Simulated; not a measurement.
# NaRhO2: a single-point run

Aim: a sound single-point run of NaRhO2. The structure is shown as the input types it.

Method: DFT, r2SCAN, PAW with the program's default frozen-core files, scalar-relativistic (as first typed).

**1. Starting point**

The structure is trigonal, space group R-3m (No. 166). The conventional cell has a = 5.891 Å, b = 5.891 Å, c = 28.866 Å, α = 90.00°, β = 90.00°, γ = 120.00°. Around Na (site symmetry -3m) lie 6 O at 4.45 Å. Around Rh (site symmetry -3m) lie 6 O at 3.92 Å. O (site symmetry 3m) has 3 Rh at 3.92 Å and 3 Na at 4.45 Å as nearest neighbours.

Coordinates:

```
CELL_PARAMETERS angstrom
2.94546 1.70056 9.62190
-2.94546 1.70056 9.62190
0.00000 -3.40112 9.62190
ATOMIC_POSITIONS crystal
Na 0.00000 0.00000 0.00000
Rh 0.50000 0.50000 0.50000
O 0.76592 0.76592 0.76592
O 0.23408 0.23408 0.23408
```

**2. Input and run**

Input file input.yaml:

```yaml
crystal:
  lattice:
    - [2.94545743, 1.70056064, 9.62189743]
    - [-2.94545743, 1.70056064, 9.62189743]
    - [0.0, -3.40112128, 9.62189743]
  atoms:
    - { symbol: Na, position: [0.0, 0.0, 0.0] }
    - { symbol: Rh, position: [0.5, 0.5, 0.5] }
    - { symbol: O, position: [0.76591733, 0.76591733, 0.76591733] }
    - { symbol: O, position: [0.23408267, 0.23408267, 0.23408267] }
kpoints:
  mp_grid: { grid: [9, 9, 9] }
  band_path:
    path:
      - [0.0, 0.0, 0.0]
      - [0.5, 0.5, 0.5]
      - [0.8125089791, 0.1874910209, 0.5]
      - [0.5, -0.1874910209, 0.1874910209]
      - [0.5, 0.0, 0.0]
      - [0.0, 0.0, 0.0]
      - [0.3437455104, -0.3437455104, 0.0]
      - [0.6562544896, 0.0, 0.3437455104]
      - [0.5, 0.0, 0.5]
    npoints: 14
scf:
  occupations: { method: fermi_dirac, width: 0.03 }
  max_iter: 100
hamiltonian:
  xc: r2scan
  pseudopotentials: { kind: paw }
output:
  forces: true
  stress: true
  eigenvalues: true
  efg: { contact_densities: true }
  populations: true
```

On the command line:

```console
dft run input.yaml --threads 1 --pin off --max-ram 4096MiB --backend cpu --events-out ev --progress --plain --runs-dir out
```

Q: Will this input give a usable result? If not, why, and what should change?

This run ends as converged, with warnings (gradients without spin orbit). Convergence says nothing about whether the input makes sense.

A unit slip: numbers in bohr are taken as ångström. The shortest distance in the input is 3.92 Å, between atoms 2 (Rh) and 3 (O).

The cure: divide the lengths by 1.8897.

Time and hardware: of two timed runs behind this (inputs of 4 atoms), the shorter took 49 s of wall time and the longer 58 s, on one thread of Intel Xeon Platinum 8488C (Sapphire Rapids). The hosts were shared with other jobs. The program was a development build.
